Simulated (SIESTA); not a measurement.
Crystal: CuPt.

```
CELL_PARAMETERS angstrom
1.36230 0.78652 4.24445
-1.36230 0.78652 4.24445
0.00000 -1.57305 4.24445
ATOMIC_POSITIONS crystal
Pt 0.50000 0.50000 0.50000
Cu 0.00000 0.00000 0.00000
```

The cell comes from a database or a generator and needn't be the stable form of this composition.

- Program: SIESTA 5.4.2
- Task: single point
- Functional: PBE
- Potentials or basis: PseudoDojo 0.4 standard (PBE files)
- Basis: DZP (energy shift 0.003 Ry; two zetas on semicore shells)
- Grid cutoff: 800 Ry
- Energy shift: 0.003 Ry
- k mesh: 11 × 11 × 11
- Occupations: fermi-dirac, width 0.05 eV
- Spin: no spin polarisation

On this cell: pressure 7.2 GPa; largest force under 0.003 eV/Å; band gap on the k mesh none (metal or under the smearing width).

The same run follows on a disturbed copy (atoms moved at random, drawn with an rms of 0.05 Å):

```
CELL_PARAMETERS angstrom
1.36230 0.78652 4.24445
-1.36230 0.78652 4.24445
0.00000 -1.57305 4.24445
ATOMIC_POSITIONS crystal
Pt 0.50287 0.50280 0.48886
Cu 0.99536 0.98498 0.01210
```

Problem. What does the disturbed cell give?

Solution. The energy (extrapolated to zero smearing) moves by +2.3 meV/atom; pressure 7.3 GPa; largest force 0.192 eV/Å; band gap on the k mesh none (metal or under the smearing width).

Forces on the atoms (eV/Å):
```
Pt   0.031 -0.144 -0.122
Cu  -0.031  0.144  0.123
```

Stress tensor (GPa, compression positive):
```
7.40 0.02 0.07
0.02 7.45 0.17
0.07 0.17 7.04
```

Caveats: short orbitals over semicore shells can move pressures by several GPa; the basis of atomic orbitals isn't converged, which shifts pressures, moduli and gaps.

Of two timed runs behind this (PBE single point; inputs of 2 atoms), the shorter needed 5.1 min of wall time and the longer 5.6 min, on one thread of AMD EPYC 7R43 (Zen 3). Launch command of the longer: `siesta < CuPt.fdf > CuPt.out 2>&1`. The hosts were shared, so the times are rough.
